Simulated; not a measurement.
# LiPd under changes of volume

One of the cells (13.697 Å³/atom); the others are scaled copies at fixed shape and fractional positions:

```xyz
2
Lattice="2.7673 0.0000 0.0000 -1.3837 2.3966 0.0000 0.0000 0.0000 4.1306" Properties=species:S:1:pos:R:3 pbc="T T T"
Pd    0.0000    1.5977    2.0653
Li    0.0000    0.0000    0.0000
```

* Program: an electronic-structure code
* Functional: PBE
* Potentials or basis: all-electron LAPW, scalar-relativistic
* Cutoff: 283 eV (chosen from the basis error)
* Basis error allowed: 0.0005 eV/atom
* k mesh: 11 × 11 × 7
* Occupations: fermi-dirac, width 0.05 eV
* Spin: no spin polarisation

```tsv
volume (Å³/atom)	energy over the lowest point (meV/atom)	pressure (GPa)
12.875	32.14	9.3
13.149	18.44	6.8
13.423	8.80	4.6
13.697	?	?
13.971	0.00	0.8
14.245	0.09	-0.8
14.519	2.75	-2.2
```

Task: What does the run at 13.697 Å³/atom give?

Result: Energy over the lowest point 2.78 meV/atom; pressure 2.6 GPa.

Worked out: A Birch-Murnaghan fit of order 3 (a polynomial in V^(-2/3)) to the other rows has its minimum at 14.10 Å³/atom with B0 = V·E''(V) = 82 GPa and B' = 4.9 at fixed shape and positions, which overstates the stiffness. It gives 2.79 meV/atom at 13.697 Å³/atom, against the run's 2.78, and -dE/dV = 2.5 GPa, against 2.6.

Energies are extrapolated to zero smearing.

Time and hardware: 7 timed runs behind this (PBE single point; inputs of 2 atoms) took 23 s of wall time each, on one thread of Arm Neoverse V2. Launch command: `dft run input.yaml --threads 1 --pin off --max-ram 2560MiB --backend cpu --events-out ev --progress --plain --runs-dir out`. The hosts were shared, and the program was a development build.
